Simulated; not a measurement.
# One run on Fe (Fmmm): spiral at q = 0

Method: DFT, LDA, all-electron LAPW, scalar-relativistic.

Command: `dft run input.yaml --threads 2 --pin off --max-ram 5120MiB --backend cpu --events-out ev --progress --plain --runs-dir out`

```yaml
crystal:
  lattice:
    - [1.7000753688, -1.7262356591, 0.0]
    - [1.7000753688, 1.7262356591, 0.0]
    - [0.0, 0.0, 3.7097032485]
  atoms:
    - { symbol: Fe, position: [0.5, 0.5, 0.5], spin: 1.4, spin_axis: [-1.0, 0.0, 0.0] }
    - { symbol: Fe, position: [0.0, 0.0, 0.0], spin: 1.4, spin_axis: [1.0, 0.0, 0.0] }
magnetization:
  noncollinear: true
  spin_spiral: { q: [0.0, 0.0, 0.0] }
kpoints:
  mp_grid: { grid: [12, 12, 8] }
scf:
  occupations: { method: fermi_dirac, width: 0.08 }
  lower_state_search: "off"
hamiltonian:
  xc: lda
  pseudopotentials: { kind: all_electron, lapw: { basis_error: 0.0005 } }
output:
  eigenvalues: false
```

The program prints:

```
settings of this run that can trade accuracy for cost: output.eigenvalues: false. Do not mix this run's numbers with those of runs without the same settings; the input reference describes each key
LAPW: plane waves up to 9.584 Å⁻¹, error target 5.0e-4 eV per atom; small_component_spin mean_spin; Fe in spheres of 1.211 Å, 16 of its electrons in bands, Dirac shells [] (how accurate: hamiltonian.pseudopotentials.lapw.basis_error, Limitations)
Engine: dft
Pseudopotentials: kind: all_electron
Pseudopotential: Fe, LAPW, valence charge 16, lapw/all_electron/scalar/gaussian/Fe, Koelling and Harmon's equation, gaussian nucleus
Functional definition: SPW92
  exchange = slater_x
  correlation = pw_c
Crystal: 2 atoms, lattice volume = 21.774 Å³
Basis set: ecut = 349.9329579504783 eV, 327 PW (Γ), exchange–correlation at level 2
Bands: 40, of which v1, the nominal top of the filled ones, is band 32 counted from 1 (31 counted from 0)
Symmetry: 8 space group operations
k-points: 215 of 1152
Spin spiral: q = (0, 0, 0) of the reciprocal vectors; moments are told in the frame that turns with it, a site's in that at the site
Non-local potential: Fe, projectors of the file, none
Initial density: superposition of atomic densities (chi_scale 0.1, normalization cell)
Starting moments: Σ|m| = 2.8 μB on 2 of 2 sites
Initial wavefunctions: plane waves of lowest kinetic energy (no species holds an atomic orbital)
Functional: x = slater, c = lda
iter 1 solved again at ethr=1.39e-4 eV; its pass at ethr=1.00e-1 eV (dr2=4.44e-2 eV) is discarded
SCF iter   1: F=—  HF=-69147.489968 eV  |F-HF|=—  |Δ(HF+E_count)|=         —  Δρ=2.28e-2  dr2=4.52e-2  dr2_m=3.81e-3  ethr=1.39e-4  |M|=3.64e-8 ∫|m|=2.54e0 μB  β_m=0.30  ⟨swp⟩=2.9  Hψ=65702  notcnv=0
preconditioner: auto → none  [metal: Δε(μ)=0.001 eV  Ē_g=4.407 eV  σ=0.080 eV  W_gap=0.00  n_scr=6 (ndim 8)  ℏωp=31.8 eV  f_vac=0.000  D(μ)=2.92/eV (n_scr^D=36)]
SCF iter   2: F=—  HF=-69147.243080 eV  |F-HF|=—  |Δ(HF+E_count)|=   2.47e-1  Δρ=6.07e-3  dr2=5.57e-3  dr2_m=1.25e-3  ethr=1.39e-4  |M|=6.51e-7 ∫|m|=2.65e0 μB  β_m=1.00  ⟨swp⟩=3.0  Hψ=30116  notcnv=0
SCF iter   3: F=—  HF=-69147.257294 eV  |F-HF|=—  |Δ(HF+E_count)|=   1.42e-2  Δρ=4.90e-3  dr2=2.58e-3  dr2_m=5.76e-4  ethr=1.74e-5  |M|=3.82e-6 ∫|m|=2.71e0 μB  β_m=1.00  ⟨swp⟩=3.0  Hψ=26402  notcnv=0
iter 4 solved again at ethr=7.32e-8 eV; its pass at ethr=8.06e-6 eV (dr2=2.34e-5 eV) is discarded
SCF iter   4: F=—  HF=-69147.260036 eV  |F-HF|=—  |Δ(HF+E_count)|=         —  Δρ=2.60e-3  dr2=2.33e-5  dr2_m=3.38e-4  ethr=7.32e-8  |M|=9.00e-5 ∫|m|=2.76e0 μB  β_m=1.00  ⟨swp⟩=2.0  Hψ=43414  notcnv=0
the basis was enlarged: its passes take 11.7 MiB over the memory plan, 2 of 2 planned eigensolver slots
SCF iter   5: F=—  HF=-69147.260720 eV  |F-HF|=—  |Δ(HF+E_count)|=   6.84e-4  Δρ=1.89e-3  dr2=1.08e-5  dr2_m=1.78e-4  ethr=7.29e-8  |M|=5.59e-4 ∫|m|=2.79e0 μB  β_m=1.00  ⟨swp⟩=3.0  Hψ=27204  notcnv=0
SCF iter   6: F=—  HF=-69147.261014 eV  |F-HF|=—  |Δ(HF+E_count)|=   2.94e-4  Δρ=1.31e-3  dr2=2.59e-4  dr2_m=8.53e-5  ethr=3.37e-8  |M|=3.31e-3 ∫|m|=2.82e0 μB  β_m=1.00  ⟨swp⟩=3.0  Hψ=27226  notcnv=0
SCF iter   7: F=—  HF=-69147.261102 eV  |F-HF|=—  |Δ(HF+E_count)|=   8.81e-5  Δρ=8.55e-4  dr2=2.02e-6  dr2_m=3.65e-5  ethr=3.37e-8  |M|=1.92e-3 ∫|m|=2.83e0 μB  β_m=0.30  ⟨swp⟩=3.0  Hψ=26714  notcnv=0
Mixer restart at iter 7: flushing history
spin-set hold released at iteration 7 (site moments contracting): the magnetisation degrees of freedom join the quasi-Newton model from the next iteration; the mixer history was flushed
SCF iter   8: F=—  HF=-69147.261121 eV  |F-HF|=—  |Δ(HF+E_count)|=   1.87e-5  Δρ=7.91e-4  dr2=2.21e-5  dr2_m=3.12e-5  ethr=6.33e-9  |M|=5.37e-4 ∫|m|=2.84e0 μB  β_m=0.65  ⟨swp⟩=3.0  Hψ=25947  notcnv=0
SCF iter   9: F=—  HF=-69147.261570 eV  |F-HF|=—  |Δ(HF+E_count)|=   4.49e-4  Δρ=2.78e-3  dr2=3.71e-3  dr2_m=4.17e-5  ethr=6.33e-9  |M|=1.47e-2 ∫|m|=2.84e0 μB  β_m=0.09  ⟨swp⟩=3.3  Hψ=29764  notcnv=0  recentre
SCF iter  10: F=—  HF=-69147.261148 eV  |F-HF|=—  |Δ(HF+E_count)|=   4.22e-4  Δρ=6.40e-4  dr2=5.52e-6  dr2_m=2.04e-5  ethr=6.33e-9  |M|=8.47e-4 ∫|m|=2.84e0 μB  β_m=0.17  ⟨swp⟩=3.1  Hψ=29715  notcnv=0
SCF iter  11: F=—  HF=-69147.261187 eV  |F-HF|=—  |Δ(HF+E_count)|=   3.88e-5  Δρ=2.95e-4  dr2=1.93e-7  dr2_m=4.34e-6  ethr=6.33e-9  |M|=5.67e-4 ∫|m|=2.85e0 μB  β_m=0.34  ⟨swp⟩=3.0  Hψ=28680  notcnv=0
SCF iter  12: F=—  HF=-69147.261198 eV  |F-HF|=—  |Δ(HF+E_count)|=   1.10e-5  Δρ=5.35e-5  dr2=4.15e-7  dr2_m=3.36e-8  ethr=6.05e-10  |M|=3.54e-5 ∫|m|=2.87e0 μB  β_m=0.51  ⟨swp⟩=3.0  Hψ=29683  notcnv=0
iter 13 did not close the SCF: its close was put off for a magnetic moment that had not settled (scf_convergence_deferred on its scf_iter line)
SCF iter  13: F=-69147.261198 eV  HF=-69147.261198 eV  |F-HF|=8.22e-9  |Δ(HF+E_count)|=   9.01e-8  Δρ=1.71e-5  dr2=4.43e-8  dr2_m=6.57e-9  ethr=6.05e-10  |M|=2.64e-5 ∫|m|=2.87e0 μB  β_m=0.73  ⟨swp⟩=2.0  Hψ=25582  notcnv=0
SCF iter  14: F=-69147.261198 eV  HF=-69147.261198 eV  |F-HF|=1.43e-9  |Δ(HF+E_count)|=   1.98e-8  Δρ=1.90e-6  dr2=4.12e-10  dr2_m=1.68e-10  ethr=1.38e-10  |M|=2.36e-5 ∫|m|=2.87e0 μB  ⟨swp⟩=2.0  Hψ=25582  notcnv=0
SCF 1 converged in 14 iterations: F = -69147.261198 eV  dr2 = 4.12e-10
SCF converged after 14 iterations
Magnetization: |M| = 0.0000 μB,  M = (+0.0000, +0.0000, +0.0000) μB
Absolute magnetization: 2.8652 μB (∫|m|)
  site 0: m = (-1.4130, -0.0000, +0.0000) μB, |m| = 1.4130 μB  (R = 1.21 Å)
  site 1: m = (+1.4130, +0.0000, +0.0000) μB, |m| = 1.4130 μB  (R = 1.21 Å)
Free energy (F): -69147.261198 eV
Harris-Foulkes:  -69147.261198 eV  (|F-HF|=1.43e-9)
Internal energy: -69147.204830 eV  (E = F + TS)
E sigma→0 (E₀):  -69147.233014 eV
Entropy (-TS):   -0.056367 eV (-28.184 meV/atom)
Fermi energy:    19.376236 eV
--- Per-component energies (eV) ---
  E_band       = -399.656151
  E_kinetic    = 70058.619003
  E_xc         = -2920.029535
  E_electrostatic = -136285.794298  (all electrons and nuclei)
  E_smearing   = -0.056367  (= −TS)
  E_closure    = 0.000000  (closes the sum)
  E_atoms      = -69126.976901  (free atoms, spherical and without spin; not in F)
  Σ components = -69147.261198   (vs F -69147.261198, Δ=0.00e0)
  Basis errors (estimates in eV, not in F): energy 1.3e-4 per atom: plane waves 1.0e-4 (5.5e-5 summed), levels above the bands 4.8e-9, relativity 5.6e-9, radial functions 2.1e-5, core shells 9.3e-9; eigenvalues (radial functions only) 2.5e-7; not estimated: angular momenta, meshes, grids; target (lapw.basis_error) 5.0e-4; muffin-tin radii Fe 1.211 Å
settings of this run that can trade accuracy for cost: output.eigenvalues: false. Do not mix this run's numbers with those of runs without the same settings; the input reference describes each key
```

Site moments (μB): Fe1 -1.41, Fe2 1.41. Cell moment 0.00 μB in the turning frame.

The runs typed with the search for lower states off end where their start leads. None of this fixes the real material's magnetic order: only patterns that fit the cell were computed, at zero temperature, with a functional that can overstate moments.

It took 6.2 min on 2 threads of Arm Neoverse V1 (shared host), peak memory 1.3 GiB.
